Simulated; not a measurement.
# Does CdPdF6 in R-3 form from CdF2 and PdF4?

Plane-wave DFT with scalar-relativistic PAW potentials, cutoff 420 eV, Γ-centred meshes chosen by cell and gap, Gaussian smearing with energies taken to zero width. Every cell was relaxed (cell and atoms) in a run of its own, within the symmetry of its start. Functional: PBE.

The ternary relaxed to R-3, 8 atoms in the computed cell, a = 5.301 Å, c = 14.506 Å; sites (symmetry × multiplicity) Cd -3. × 3, Pd -3. × 3, F 1 × 18.

Total energies hold large constants for each element; a whole number of eV per atom of each element is taken off below, which cancels in a balanced reaction.

| compound | lowest structure computed | structures tried | V (Å³/atom) | gap on mesh (eV) | E (eV per formula unit, common shift removed) |
| --- | --- | --- | --- | --- | --- |
| CdPdF6 | R-3 | 1 | 14.71 | 1.73 | -11.0341 |
| CdF2 | Fm-3m | 4 | 13.72 | 2.92 | -6.1692 |
| PdF4 | Fdd2 | 1 | 13.59 | 0.80 | -4.1472 |

Q: Balance the reaction and work out its energy at 0 K.

A: The balance is CdF2 + PdF4 → CdPdF6. ΔE = -0.718 eV per formula unit, -90 meV/atom, and the volume changes by 7.8 %. The ternary lies below these binaries, so it can form from them; whether it is stable also hangs on other ternaries and on other oxidation states, which this balance leaves out. Against the elements it is bound by 1.65 eV/atom, 18 times the size of this reaction energy: most of the binding is already in the binaries, and stability is decided by the small rest. A lower form of a binary that wasn't tried would raise the value, and a lower form of the ternary would lower it.

Cost: 6 timed runs behind this needed 3.8 s to 4.7 min of wall time each (median 8.8 s), on 1 to 4 threads of Arm Neoverse V1 or Intel Xeon at 2.5 GHz (Skylake/Cascade Lake), where recorded. Launch command of the longest: `dft run input.yaml --threads 1 --pin off --max-ram 2560MiB --backend cpu --events-out ev --progress --plain --runs-dir out`. Some hosts were shared, so the times are rough. The program was a development build.
